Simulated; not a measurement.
**ZrAu₂: a faulty run and its cure**

The input below was meant for crystalline ZrAu₂, with PBE, plane waves and PAW.

```yaml
crystal:
  lattice:
    - [-1.78522135, 1.78522135, 4.41547012]
    - [1.78522135, -1.78522135, 4.41547012]
    - [1.78522135, 1.78522135, -4.41547012]
  atoms:
    - { symbol: Zr, position: [0.0, 0.0, 0.0] }
    - { symbol: Au, position: [0.66831812, 0.66831812, 0.0] }
    - { symbol: Au, position: [0.33168188, 0.33168188, 0.0] }
basis:
  ecutwfc: 420
kpoints:
  mp_grid: { grid: [16, 16, 16] }
hamiltonian:
  xc: pbe
scf:
  occupations: { method: gaussian, width: 0.1 }
  max_iter: 2
  convergence: { accept_max_iter: true }
  initial_density: { chi_scale: 0, normalization: atom }
output:
  forces: true
  stress: true
  eigenvalues: true
```

The program printed (HF is the Harris–Foulkes energy, dr2 the density residual in eV):

```text
Warning: output.stress: scf.convergence.accept_max_iter lets an SCF close with its threshold on dr2 unmet. What such a close leaves in the stress no threshold then bounds, and a free energy that looks settled does not show it. To mend it, remove scf.convergence.accept_max_iter
basis.fft_grid_basis auto: the FFT boxes are laid along the combinations [[1, 0, 1], [0, 1, 1], [0, 0, 1]] of the cell's own vectors, 3.570, 3.570 and 5.086 Å long. The dense box has 24×24×36 points. Along the cell's own vectors, as sized, it would have 36×36×36, 2.25 times as many. Of the 16 symmetry operations that the crystal satisfies within crystal.symmetry.tolerance (time reversal apart …
Pseudopotential: Zr, paw, valence charge 12, recommended cutoff 420 eV (normal)
Pseudopotential: Au, paw, valence charge 19, recommended cutoff 420 eV (normal)
Crystal: 3 atoms, lattice volume = 56.289 Å³
Basis set: ecut = 420 eV, 1079 PW (Γ), FFT grids on a1+a3, a2+a3, a3, exchange–correlation on 48×48×72 points (8 copies of the dense FFT grid, shifted against one another)
Bands: 30, of which v1, the nominal top of the filled ones, is band 25 counted from 1 (24 counted from 0)
Symmetry: 16 space group operations
Space group: I4/mmm (ITA 139), of the structure as read, at distance tolerance 3.8e-5 Å
k-points: 349 of 4096
Initial density: superposition of atomic densities
SCF iter   1: HF=-30486.361145 eV  Δρ=1.09e-1  dr2=1.01e1
SCF iter   2: F=-30484.096263 eV  HF=-30484.440796 eV  Δρ=3.01e-2  dr2=5.47e-1
stopped at the declared iteration budget: scf.max_iter = 2 spent with dr2 = 5.5e-1 eV against the standard gate 1.0e-7 eV (scf.convergence.accept_max_iter; the run is reported unconverged — every observable carries the unconverged density's error)
SCF 1 stopped at its iteration budget after 2 iterations (unconverged): F = -30484.096263 eV  dr2 = 5.47e-1
SCF stopped at the declared iteration budget after 2 iterations (unconverged)
Free energy (F): -30484.096263 eV
E sigma→0 (E₀):  -30484.092199 eV
Entropy (-TS):   -0.008129 eV (-2.710 meV/atom)
Fermi energy:    19.162022 eV
--- Forces (eV/Å), atoms counted from 1 ---
  atom   1  Zr    -0.00000000     0.00000000     0.00000000
  atom   2  Au     0.00000000    -0.00000000     0.03827248
  atom   3  Au    -0.00000000    -0.00000000    -0.03827248
--- Stress (GPa, compression-positive) ---
        1.412476      -0.000000       0.000000
       -0.000000       1.412476      -0.000000
        0.000000       0.000000       1.959342
  P = ⅓ Tr σ = 1.5948 GPa (15.948 kbar)
```

Task: What is the cause?
A. Two atoms' positions swapped
B. A smearing wider than the gap allows
C. An atom left out of the cell, with fixed occupations
D. An unconverged density accepted at the iteration limit
E. A functional's name that the program doesn't know

Result: D. The numbers come from a density that isn't self-consistent. The cure is a higher limit and no acceptance.

The change to the input (which also takes the starting density of the reference run):

```diff
 scf:
-  max_iter: 2
-  convergence: { accept_max_iter: true }
-  initial_density: { chi_scale: 0, normalization: atom }
```

With the mended input the run converges and gives no gap, a pressure of 2.39 GPa.

Of two timed runs behind this (inputs of 3 atoms; 1 unconverged or failed), the shorter lasted 26 s of wall time and the longer 37 s, on 2 threads (processor not recorded). The program was a development build.
